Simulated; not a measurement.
Sr3SnO:

```xyz
5
Lattice="5.1200 0.0000 0.0000 0.0000 5.1200 0.0000 0.0000 0.0000 5.1200" Properties=species:S:1:pos:R:3 pbc="T T T"
Sn    0.0000    0.0000    0.0000
Sr    2.5600    2.5600    0.0000
Sr    2.5600    0.0000    2.5600
Sr    0.0000    2.5600    2.5600
O     2.5600    2.5600    2.5600
```

| Property | Result |
| --- | --- |
| Program | unnamed code |
| Task | single point |
| Functional | PBE |
| Potentials or basis | all-electron LAPW, scalar-relativistic |
| Cutoff | 216 eV (chosen from the basis error) |
| Basis error allowed | 0.001 eV/atom |
| k mesh | 5 × 5 × 5 |
| Occupations | fermi-dirac, width 0.05 eV |
| Spin | no spin polarisation |

On this cell: pressure 1.4 GPa; largest force zero by symmetry; band gap on the k mesh none (metal or under the smearing width).

The same run follows on a disturbed copy (atoms moved at random, drawn with an rms of 0.05 Å):

```
CELL_PARAMETERS angstrom
5.12000 0.00000 0.00000
0.00000 5.12000 0.00000
0.00000 0.00000 5.12000
ATOMIC_POSITIONS crystal
Sn 0.99944 0.00305 0.98282
Sr 0.50811 0.50571 0.99869
Sr 0.50033 0.99340 0.49873
Sr 0.00070 0.49662 0.50116
O 0.50395 0.50522 0.50031
```

What does the disturbed cell give?

The energy (extrapolated to zero smearing) moves by +3.7 meV/atom; pressure 1.5 GPa; largest force 0.276 eV/Å; band gap on the k mesh none (metal or under the smearing width).

Forces on the atoms (eV/Å):
```
Sn   0.045 -0.028  0.202
Sr  -0.102 -0.122 -0.002
Sr  -0.009  0.271 -0.049
Sr   0.096 -0.011 -0.079
O   -0.030 -0.109 -0.073
```

Stress tensor (GPa, compression positive):
```
 1.49 -0.01  0.00
-0.01  1.61 -0.04
 0.00 -0.04  1.50
```

Of two timed runs behind this (PBE single point; inputs of 5 atoms), the shorter took 3 s of wall time and the longer 34 s, on 4 threads of Intel Xeon 6975P-C (Granite Rapids). Launch command: `dft run input.yaml --threads 4 --pin off --max-ram 12288MiB --backend cpu --events-out ev --progress --plain --runs-dir out`. The hosts were shared, so the times are rough. The program was a development build.
